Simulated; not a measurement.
# Computed properties of CaSnO$_{3}$

```xyz
5
Lattice="3.9450 0.0000 0.0000 0.0000 3.9450 0.0000 0.0000 0.0000 3.9450" Properties=species:S:1:pos:R:3 pbc="T T T"
Ca    0.0000    0.0000    0.0000
Sn    1.9725    1.9725    1.9725
O     1.9725    1.9725    0.0000
O     0.0000    1.9725    1.9725
O     1.9725    0.0000    1.9725
```

Atoms are numbered in the order listed.

The geometry is COD entry 1541644, unchecked; take it as a test cell. It is an old determination, and later ones may differ.

No spin–orbit coupling, which matters for the heavy atoms here.

Methods: DFT, PBE, all-electron LAPW, scalar-relativistic; DFT, PBE, PAW with the program's default frozen-core files, scalar-relativistic; DFT, PBE, all-electron PAW with datasets made for the crystal, scalar-relativistic.

For LAPW: a Γ-centred 6×6×6 k mesh, Fermi–Dirac smearing of 0.01 eV, basis error target 1 meV/atom, no spin polarisation. PAW takes a cutoff of 420 eV at this cell. The crystal-made all-electron datasets (AE datasets) take a cutoff of 480 eV at this cell. The runs share mesh, smearing and spin set-up. Values come from LAPW unless marked.

No spin–orbit coupling: at heavy atoms the gradients can be off by tens of per cent for that reason.

```json
{
 "Pressure at this cell": "15.94 GPa",
 "Band gap": "2.59 eV, indirect from R (0.5, 0.5, 0.5) to Γ",
 "Smallest direct gap on the path": "3.65 eV",
 "Löwdin charges (with 0.41 e of the cell spilling out of the atomic basis, so their sizes and signs hang on that basis)": "Ca1 1.77, Sn2 1.57, O3 -0.98 e",
 "Bader charges (from the PAW run)": "Ca1 +1.60, Sn2 +2.58, O3 -1.39 e",
 "Field gradients Vzz (crystal-made datasets)": "Ca1 0 (under 0.004), Sn2 0 (under 0.004), O3 6.77 (η = 0.00) in 10²¹ V/m²",
 "Volume per atom": "12.28 Å³"
}
```

Timing: 3 timed runs behind this (inputs of 5 atoms) took 17 to 36 s of wall time each, on 2 threads (processor not recorded). The program was a development build.
